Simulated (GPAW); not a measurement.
Zn:

```xyz
2
Lattice="2.6700 0.0000 0.0000 -1.3350 2.3123 0.0000 0.0000 0.0000 4.9660" Properties=species:S:1:pos:R:3 pbc="T T T"
Zn    1.3350    0.7708    3.7245
Zn    0.0000    1.5415    1.2415
```

* Program: GPAW 26.7.0
* Task: relaxation of cell and atoms
* Functional: PBEsol
* Potentials or basis: PAW data sets generated in the run's folder for this functional
* Cutoff: 600 eV
* Basis: pw
* k mesh: 8 × 8 × 4
* Occupations: fermi-dirac, width 0.05 eV
* Spin: no spin polarisation

At the start: pressure -5.7 GPa; volume 15.33 Å³/atom.

Question: Where does the relaxation end?

Answer: Over 10 steps the energy falls by 53.6 meV/atom and the volume is 13.92 Å³/atom (-9.2 %); space group P6_3/mmc (No. 194, to 0.05 Å).

Step by step:
```csv
step,energy change (eV),largest force (eV/Å),pressure (GPa),volume (Å³)
1,0.0000,0.0001,-5.70,30.66
2,-0.0125,0.0000,-5.01,30.30
3,-0.0547,0.0000,2.27,27.63
4,-0.0590,0.0000,0.63,28.07
5,-0.0630,0.0000,-0.03,28.22
6,-0.0753,0.0000,-1.10,28.26
7,-0.1048,0.0000,1.54,27.42
8,-0.1068,0.0000,-0.10,27.87
9,-0.1072,0.0000,-0.14,27.88
10,-0.1072,0.0000,0.02,27.83
```

Final structure:
```cif
data_structure
_symmetry_space_group_name_H-M 'P 1'
_symmetry_Int_Tables_number 1
_cell_length_a 2.6832
_cell_length_b 2.6832
_cell_length_c 4.4640
_cell_angle_alpha 90.000
_cell_angle_beta 90.000
_cell_angle_gamma 120.000
_cell_volume 27.83
loop_
_atom_site_label
_atom_site_type_symbol
_atom_site_fract_x
_atom_site_fract_y
_atom_site_fract_z
_atom_site_occupancy
Zn1 Zn 0.66667 0.33333 0.75000 1
Zn2 Zn 0.33333 0.66667 0.25000 1
```

Caveat: the real-space grid changes only in steps as the cell moves.

The PBEsol cell relaxation behind this (2 atoms in its input) took 1.7 min of wall time on one thread of Arm Neoverse V2. The host was shared with other jobs, which can slow a run.
